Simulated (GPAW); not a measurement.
Set up this calculation in GPAW 26.7.0, as an ASE script.

```
Task                : equation of state
Functional          : PBEsol
Potentials or basis : PAW data sets generated in the run's folder for this functional
Cutoff              : 600 eV
Basis               : pw
k mesh              : 10 × 10 × 6
Occupations         : fermi-dirac, width 0.05 eV
Spin                : no spin polarisation
Maxiter             : 150
Eos scales          : [0.94, 0.96, 0.98, 1.0, 1.02, 1.04, 1.06]
```

TiMo:

```
Mo Ti
1.0
     1.59357   -2.36042    0.00000
     1.59357    2.36042    0.00000
     0.00000    0.00000    4.25072
Mo Ti
1 1
Direct
  0.00000 0.00000 0.00000
  0.50000 0.50000 0.50000
```

The cell comes from a database or a generator and needn't be the stable form of this composition.

The input as run:

run.py

```python
from ase import Atoms
from ase.eos import EquationOfState
from ase.io import Trajectory
from ase.units import GPa
from gpaw import GPAW, PW, setup_paths

setup_paths.insert(0, '.')

atoms = Atoms(['Mo', 'Ti'],
              cell=[[1.593572, -2.3604228448, 0.0],
                    [1.593572, 2.3604228448, 0.0],
                    [0.0, 0.0, 4.2507215034]],
              scaled_positions=[[0.0, 0.0, 0.0],
                                [0.5, 0.5, 0.5]],
              pbc=True)

traj = Trajectory('eos.traj', 'w')
volumes, energies = [], []
for x in [0.94, 0.96, 0.98, 1.0, 1.02, 1.04, 1.06]:
    a = atoms.copy()
    a.set_cell(atoms.cell * x**(1 / 3), scale_atoms=True)
    calc = GPAW(mode=PW(600),
                xc='PBEsol',
                kpts={'size': (10, 10, 6), 'gamma': True},
                occupations={'name': 'fermi-dirac', 'width': 0.05},
                nbands=26,
                convergence={'density': 1e-05, 'energy': 1e-05},
                maxiter=150,
                txt=f'eos-{x:.2f}.txt')
    a.calc = calc
    energies.append(a.get_potential_energy(force_consistent=True))
    volumes.append(a.get_volume())
    p = -a.get_stress()[:3].mean() / GPa
    calc.write(f'eos-{x:.2f}.gpw')
    traj.write(a)
    print(f'{x:.2f} {volumes[-1]:10.4f} A^3 {energies[-1]:14.6f} eV {p:9.3f} GPa', flush=True)

v0, e0, B = EquationOfState(volumes, energies, eos='birchmurnaghan').fit()
print(f'V0 = {v0:.4f} A^3, E0 = {e0:.6f} eV, B0 = {B / GPa:.2f} GPa')
```

Potentials or basis: PAW data sets generated in the run's folder for this functional, pw.

Command:

```bash
$ gpaw-setup -f PBEsol Mo Ti
$ OMP_NUM_THREADS=1 python run.py
```

It gave:

```yaml
Equilibrium_volume: 15.43 Å³/atom
Bulk_modulus_at_fixed_shape_and_positions: 187 GPa
Pressure_derivative_of_the_bulk_modulus: 3.8
```

Caveat: the cell was scaled at fixed shape and fractional positions, which overstates the stiffness of a crystal with free parameters, most of all of layers and chains.

Run time: 5.8 min on 1 thread of Intel(R) Xeon(R) Platinum 8488C (Sapphire Rapids) (shared host), peak memory 0.36 GiB.
